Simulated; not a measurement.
## GdCd, space group Pm-3m: a scan of the energy under strain, step by step

Computed with the DFT code, driven from Python.

At the Python prompt:
```pycon
>>> import dft
>>> import numpy as np
>>> from tabulate import tabulate
>>> params = {
...     "xc": "PBEsol",
...     "occupations": "fermi_dirac",
...     "width_ev": 0.15,
...     "kgrid": (9, 9, 9),
... }
>>> VECTORS = np.array([
...     [3.75958674, 0.0, 0.0],
...     [0.0, 3.75958674, 0.0],
...     [0.0, 0.0, 3.75958674],
... ])
>>> SITES = [
...     ("Gd", (0.5, 0.5, 0.5), 7),
...     ("Cd", (0.0, 0.0, 0.0), 0.0),
... ]
>>> def make_crystal(cell):
...     crystal = dft.Crystal(lattice=dft.Lattice.of(cell))
...     for symbol, position, moment in SITES:
...         crystal = crystal.atom(symbol, position, moment=moment or None)
...     return crystal
...
>>> # clamped ions: the fractional positions stay as typed
>>> values = np.linspace(-0.01, 0.01, 7)
>>> energies = []
>>> for d in values:
...     strain = np.diag([d, d, (1 + d) ** -2 - 1])
...     cell = VECTORS @ (np.eye(3) + strain)
...     base = (
...         make_crystal(cell).calculation()
...         .pseudopotentials("paw")
...         .functional(params["xc"])
...         .occupations(params["occupations"], width=params["width_ev"])
...         .basis(41 * dft.Ry)
...         .spin("collinear")
...         .kpoints(*params["kgrid"])
...         .stress()
...     )
...     data = base.run().report
...     energies.append(data["free_energy_ev"] / len(SITES))
...     s = data["stress_gpa"]
...     print(f"d = {d:+.4f}  stress xx yy zz xy (GPa, compression positive): {s[0][0]:8.3f} {s[1][1]:8.3f} {s[2][2]:8.3f} {s[0][1]:8.3f}")
...
d = -0.0100  stress xx yy zz xy (GPa, compression positive):   -1.289   -1.289   -1.769    0.000
d = -0.0067  stress xx yy zz xy (GPa, compression positive):   -1.337   -1.337   -1.661    0.000
d = -0.0033  stress xx yy zz xy (GPa, compression positive):   -1.388   -1.388   -1.553    0.000
d = +0.0000  stress xx yy zz xy (GPa, compression positive):   -1.442   -1.442   -1.442    0.000
d = +0.0033  stress xx yy zz xy (GPa, compression positive):   -1.500   -1.500   -1.327    0.000
d = +0.0067  stress xx yy zz xy (GPa, compression positive):   -1.563   -1.563   -1.207    0.000
d = +0.0100  stress xx yy zz xy (GPa, compression positive):   -1.631   -1.631   -1.082    0.000
>>> energies = np.array(energies)
>>> print(tabulate(zip(values, 1000 * (energies - energies.min())), headers=["strain", "dE (meV/atom)"], floatfmt=".3f"))
  strain    dE (meV/atom)
--------  ---------------
  -0.010            0.814
  -0.007            0.365
  -0.003            0.092
   0.000            0.000
   0.003            0.096
   0.007            0.385
   0.010            0.880
>>> curvature = 2 * np.polyfit(values, energies, 3)[1]
>>> volume = abs(np.linalg.det(VECTORS)) / len(SITES)
>>> print(f"d2E/dd2 over the volume: {curvature / volume * 160.21766:.1f} GPa")
d2E/dd2 over the volume: 102.2 GPa
```

Against the unstrained cell the energy per atom changes by +0.81 meV at one end of the scan and +0.88 meV at the other, and its second derivative over the volume is 102.2 GPa.

Notes:
- Open f shells: without a Hubbard U, without spin-orbit coupling; the state reached hangs on the start and needn't be the lowest.
- A Fermi-Dirac width this large means warm electrons, whose thermal share enters the free energy.
- The curvature belongs to this strain pattern and to the cell's stress; it equals a single elastic constant only for simple patterns.
- In a metal a curvature from energy changes of a few meV or less hangs on mesh and smearing, in size and even in sign.
- This cell is a computed structure, which may not be the phase found in nature.
- The ions keep their fractional positions (clamped ions).
- Timing: 2.2 min on 1 thread of Arm Neoverse V2, on a shared host, peak memory 0.62 GiB.
